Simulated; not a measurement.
Superlattices of relaxed bulk Ti (P6_3/mmc, 17.39 Å³/atom, gap on the mesh 0.00 eV) and Zn in the same structure; m/n counts planes of the exchanged element, first for Ti. Cell and atoms are relaxed, and the formation energy counts from both relaxed end members.

Level of theory: DFT PBE, scalar-relativistic, plane waves, PAW.

Settings: cutoff 420 eV, Γ-centred mesh 12×12×4 on the computed 6-atom cell, Gaussian smearing of 0.10 eV; no spin polarisation.

Start (3/3 along [001]):

```
Ti Zn
1.0
     2.87781    0.00000    0.00000
    -1.43891    2.49226    0.00000
     0.00000    0.00000   13.66277
Ti Zn
3 3
Direct
  0.33333 0.66667 0.08333
  0.66667 0.33333 0.25000
  0.33333 0.66667 0.41667
  0.66667 0.33333 0.58333
  0.33333 0.66667 0.75000
  0.66667 0.33333 0.91667
```

**Question.** What does the relaxation give?

**Answer.** The free energy falls by 5 meV/atom.

| Quantity | Value |
| --- | --- |
| formation energy (meV/atom) | -28.1 |
| volume (Å³/atom) | 16.36 |
| gap on the mesh (eV) | 0 |

Relaxed structure:
```yaml
crystal:
  lattice:
    - [2.89582, 0.00000, 0.00000]
    - [-1.44791, 2.50786, 0.00000]
    - [0.00000, 0.00000, 13.51366]
  atoms:
    - { symbol: Ti, position: [0.33333, 0.66667, 0.07962] }
    - { symbol: Ti, position: [0.66667, 0.33333, 0.25000] }
    - { symbol: Ti, position: [0.33333, 0.66667, 0.42038] }
    - { symbol: Zn, position: [0.66667, 0.33333, 0.58903] }
    - { symbol: Zn, position: [0.33333, 0.66667, 0.75000] }
    - { symbol: Zn, position: [0.66667, 0.33333, 0.91097] }
```

Small energy differences in metals hang on the k mesh (about 10 mJ/m² or 1 to 2 meV/atom on the mesh of the relaxation).

The run took 71 s on 2 threads of Arm Neoverse V1, with other jobs on the host, peak memory 0.49 GiB.